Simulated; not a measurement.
Set up this calculation, as the native input.

| Property | Result |
| --- | --- |
| Task | projected density of states |
| Functional | r2SCAN0 |
| Potentials or basis | built-in PAW |
| Cutoff | 500 eV (not typed: the program's choice for these potentials) |
| k mesh | 5 × 5 × 5 |
| Occupations | fermi-dirac, width 0.05 eV |
| Spin | collinear spin, ferromagnetic start |
| Starting moments | [4.0, 2.0] μB |

MnV:

```
Mn V
1.0
     2.90000    0.00000    0.00000
     0.00000    2.90000    0.00000
     0.00000    0.00000    2.90000
Mn V
1 1
Direct
  0.00000 0.00000 0.00000
  0.50000 0.50000 0.50000
```

The input as run:

input.yaml

```yaml
crystal:
  lattice:
    - [2.9, 0.0, 0.0]
    - [0.0, 2.9, 0.0]
    - [0.0, 0.0, 2.9]
  atoms:
    - { symbol: Mn, position: [0.0, 0.0, 0.0], spin: 4.0 }
    - { symbol: V, position: [0.5, 0.5, 0.5], spin: 2.0 }
hamiltonian:
  xc: r2scan0
  pseudopotentials: { kind: paw }
magnetization:
  spin_polarized: true
kpoints:
  mp_grid: { grid: [5, 5, 5] }
scf:
  occupations: { method: fermi_dirac, width: 0.05 }
  n_extra_bands: 6
output:
  forces: true
  stress: true
  eigenvalues: true
  dos: { projected: true, de: 0.05 }
  write_density: true
  write_potential: true
  elf: true
  volumetric_format: npy
```

Potentials or basis: built-in PAW.

Launch:

```sh
$ dft run input.yaml --threads 2 --pin off --max-ram 5632MiB --backend cpu --events-out ev --progress --plain --runs-dir out
```

It gave:

| Property | Result |
| --- | --- |
| Pressure | 34.4 GPa |
| Band gap on the k mesh | 1.58 eV, indirect (least direct gap 1.81 eV) |
| Net moment | 0.00 μB per cell |
| Absolute moment | 6.58 μB per cell |
| Site moments | Mn +3.26; V -2.51 μB |

Caveat: the k mesh is coarse (spacing up to 0.43 Å⁻¹), so the values aren't converged, least of all with exact exchange; the magnetic or orbital state may not be the lowest; the pressure on the cell as given is tens of GPa; odd divisions of the mesh miss points on the zone boundary, where band edges often lie, so the gap on the mesh can be too wide; the PAW data sets come from PBE, with cores solved anew for the run's functional, which leaves a small shift of forces and pressure; the density of states is complete only up to the lowest level of the last band computed; the starting moments weren't kept; the thresholds are loose for stress.

It took 56 s on 2 threads of Arm Neoverse V1, on a shared host, peak memory 0.97 GiB.
